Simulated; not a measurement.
These are results of DFT PBE, scalar-relativistic, plane waves, PAW, not measurements. All cells share a 420 eV cutoff and Γ-centred k meshes spaced at most about 0.3 Å⁻¹ (about 0.25 or finer for metals, 2π included). Spin is collinear in cells that carry moments; the others ran without spin or lost their moments.

Each guess is relaxed in cell and atoms at zero pressure, on a coarse mesh first where it starts far from rest and then on a converged one. The steps can't lower the symmetry of the start, but it can rise. Energies are static (0 K, no zero-point motion).

Two unrelaxed guesses for ZnSO4:

A.

```
Zn S O
1.0
     3.78492    0.00000    0.00000
    -1.89246    3.27784    0.00000
     0.00000    0.00000    6.07753
Zn S O
1 1 4
Direct
  0.00000 0.00000 0.50000
  0.00000 0.00000 0.00000
  0.33333 0.66667 0.31101
  0.66667 0.33333 0.77610
  0.33333 0.66667 0.68899
  0.66667 0.33333 0.22390
```

B.

```
Zn S O
1.0
     0.00000    3.30415    3.30415
     3.30415    0.00000    3.30415
     3.30415    3.30415    0.00000
Zn S O
1 1 4
Direct
  0.00000 0.00000 0.00000
  0.75000 0.75000 0.75000
  0.87292 0.37569 0.37569
  0.37569 0.37569 0.37569
  0.37569 0.87292 0.37569
  0.37569 0.37569 0.87292
```

**Question.** Where do they end, and which end is lower?

**Answer.** A ends lower, by 1.19 eV/atom. A: P-6m2 at 12.6 Å³/atom → P-6m2 at 14.0 Å³/atom; B: F-43m at 12.0 Å³/atom → F-43m at 10.5 Å³/atom. Counting O atoms around S and Zn (those within 1.25 times the shortest such distance or 1.15 times the sum of covalent radii; the shortest distance is added where it is long for a bond), the end of A has Zn 6, S 6 from 2.1 Å and the end of B has Zn 12 from 2.6 Å, S 12 from 2.6 Å. End of A. Conventional cell: a = 3.119 Å, c = 9.986 Å. Zn has 6 O at 1.99 Å; S is surrounded by 6 O at 2.15 Å; around O on its first site lie 1 O at 1.69 Å and 3 Zn at 1.99 Å; 1 more site not described. End of B. Conventional cell: a = 6.309 Å. Zn is surrounded by 12 O at 2.61 Å and 4 S at 2.73 Å; around S lie 12 O at 2.62 Å and 4 Zn at 2.73 Å; O is surrounded by 6 O at 2.18–2.28 Å, 3 Zn at 2.61 Å and 3 S at 2.62 Å.

Ends held by symmetry can be saddle points. Neither end is the lowest form computed: that has space group Pnma (No. 62), is reached from a Materials Project cell and lies 1.62 eV/atom below the better end. Even the lowest of the cells shown lies +0.25 eV/atom against the elements. Weakly bound directions are ill-defined at this level, which has no dispersion term (P-6m2), and this can change margins and order among such cells. The magnetic state reached may not be the lowest. Some candidate types were left out of the draw beforehand, so a known form may be missing.
